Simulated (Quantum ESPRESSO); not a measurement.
A run of Quantum ESPRESSO 7.5 is set up as follows.

Contents of pw.in:

```
&CONTROL
  calculation = 'scf'
  prefix = 'pwscf'
  outdir = './tmp'
  pseudo_dir = './pseudo'
  tprnfor = .true.
  tstress = .true.
  disk_io = 'nowf'
/
&SYSTEM
  ibrav = 0
  nat = 2
  ntyp = 2
  ecutwfc = 55
  ecutrho = 440
  nbnd = 14
  occupations = 'smearing'
  smearing = 'fd'
  degauss = 0.00367493
/
&ELECTRONS
  conv_thr = 4d-10
  electron_maxstep = 120
  mixing_beta = 0.5
/
ATOMIC_SPECIES
Ti    47.8670 ti_pbe_v1.4.uspp.F.UPF
Si    28.0850 Si.pbe-n-rrkjus_psl.1.0.0.UPF
CELL_PARAMETERS angstrom
   1.8161780000   -2.1176240000    0.0000000000
   1.8161780000    2.1176240000    0.0000000000
   0.0000000000    0.0000000000    3.8039340000
ATOMIC_POSITIONS crystal
Ti     0.4912952400    0.5556690300    0.9037171600
Si     0.0087047600    0.9443309700    0.5962828400
K_POINTS automatic
10 10 7 0 0 0
```

Potentials or basis: SSSP 1.3 efficiency PBE.

Launch:

```bash
$ OMP_NUM_THREADS=1 pw.x -in pw.in > pw.out
```

(1) What does it give for the pressure?

(2) Predict the band gap on the k mesh.

(3) Predict the largest force.

Results:

(1) 43.0 GPa.

(2) none (metal or under the smearing width).

(3) 9.284 eV/Å.

Caveat: the pressure on the cell as given is tens of GPa; forces of over 1 eV/Å show positions far from the minimum, so gaps and moduli don't describe the material at rest.

The PBE single point behind this (2 atoms in its input) took 35 s on one thread of AMD EPYC 9R45 (Zen 5). The host was shared, so the time is rough.
